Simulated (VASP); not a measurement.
Wanted: the native input for a VASP 6.6.1 run.

| Quantity | Value |
| --- | --- |
| Task | single point |
| Functional | r2SCAN |
| Potentials or basis | VASP PAW PBE potentials, release 64 (Ti_sv, Os) |
| Cutoff | 520 eV |
| k mesh | 7 × 7 × 7 |
| Occupations | gaussian, width 0.05 eV |
| Spin | no spin polarisation |
| Dipole correction | no |
| Further INCAR settings | ALGO = Normal; EDIFF = 1e-07; NBANDS = 17 |

TiOs:

```
Ti Os
1.0
     3.08000    0.00000    0.00000
     0.00000    3.08000    0.00000
     0.00000    0.00000    3.08000
Ti Os
1 1
Cartesian
  1.5400 1.5400 1.5400
  0.0000 0.0000 0.0000
```

These files were run (other wordings do the same):

POSCAR

```
TiOs
1.0
    3.0800000000      0.0000000000      0.0000000000
    0.0000000000      3.0800000000      0.0000000000
    0.0000000000      0.0000000000      3.0800000000
Ti Os
1 1
Direct
    0.5000000000      0.5000000000      0.5000000000
    0.0000000000      0.0000000000      0.0000000000
```

INCAR.step1

```
PREC     = Accurate       # precision mode
ENCUT    = 520            # plane-wave cutoff, eV
ISMEAR   = 0              # smearing method
SIGMA    = 0.05           # smearing width, eV
LREAL    = False          # projectors in reciprocal space
LASPH    = True           # aspherical terms in the spheres
NELM     = 100            # most SCF steps
NBANDS   = 17             # bands
GGA      = PE             # functional
ALGO     = Normal         # electronic algorithm
EDIFF    = 1E-4           # SCF threshold, eV
LWAVE    = True           # write WAVECAR
LCHARG   = False          # write CHGCAR
```

INCAR.step2

```
PREC     = Accurate       # precision mode
ENCUT    = 520            # plane-wave cutoff, eV
EDIFF    = 1E-7           # SCF threshold, eV
ISMEAR   = 0              # smearing method
SIGMA    = 0.05           # smearing width, eV
LREAL    = False          # projectors in reciprocal space
LASPH    = True           # aspherical terms in the spheres
NELM     = 100            # most SCF steps
ALGO     = Normal         # electronic algorithm
ISIF     = 2              # what is computed and relaxed
LWAVE    = False          # write WAVECAR
LCHARG   = True           # write CHGCAR
METAGGA  = R2SCAN         # meta-GGA
LMIXTAU  = True         
LELF     = True           # ELF
LVHAR    = True         
NBANDS   = 17             # bands
ISTART   = 1
```

KPOINTS

```
regular mesh
0
Gamma
  7 7 7
```

Potentials or basis: VASP PAW PBE potentials, release 64 (Ti_sv, Os).

Run with:

```bash
$ cat potpaw_PBE.64/Ti_sv/POTCAR potpaw_PBE.64/Os/POTCAR > POTCAR
$ cp INCAR.step1 INCAR
$ mpirun -np 1 vasp_std > vasp.out
$ cp INCAR.step2 INCAR
$ mpirun -np 1 vasp_std > vasp.out
```

It gave:

```yaml
Pressure: 1.4 GPa
Band_gap_on_the_k_mesh: none (metal or under the smearing width)
```

Caveat: the PAW data sets were made with another functional, which shifts forces and pressure a little.

Run time: 29 s on 1 thread of AMD EPYC 9R45 96-Core Processor (Zen 5), with other jobs on the host, peak memory 0.12 GiB.
